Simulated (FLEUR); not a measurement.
## CuO (Tenorite): equation of state with PBEsol

CuO (Tenorite):

```
CELL_PARAMETERS angstrom
2.34185 -1.71130 0.00000
2.34185 1.71130 0.00000
-0.85003 0.00000 5.05787
ATOMIC_POSITIONS crystal
Cu 0.50000 0.00000 0.50000
Cu 0.00000 0.50000 0.00000
O 0.41840 0.58160 0.75000
O 0.58160 0.41840 0.25000
```

- Program: FLEUR MaX-R8.1 (later development tree)
- Task: equation of state
- Functional: PBEsol
- Potentials or basis: all-electron
- Basis: FLAPW
- Kmax: 5.21 1/bohr
- k mesh: 10 × 10 × 5
- Occupations: fermi-dirac, width 0.05 eV
- Spin: no spin polarisation

```json
{
  "Equilibrium volume": "9.98 Å³/atom",
  "Bulk modulus at fixed shape and positions": "186 GPa",
  "Pressure derivative of the bulk modulus": "4.6"
}
```

Energy against volume, from the lowest point:
```csv
volume (Å³/atom),energy (meV/atom)
9.527,12.81
9.730,3.67
9.932,0.00
10.135,1.23
10.338,6.91
10.540,16.42
10.743,29.45
```

Caveat: the cell was scaled at fixed shape and fractional positions, which overstates the stiffness of a crystal with free parameters, most of all of layers and chains; the run has no spin polarisation.
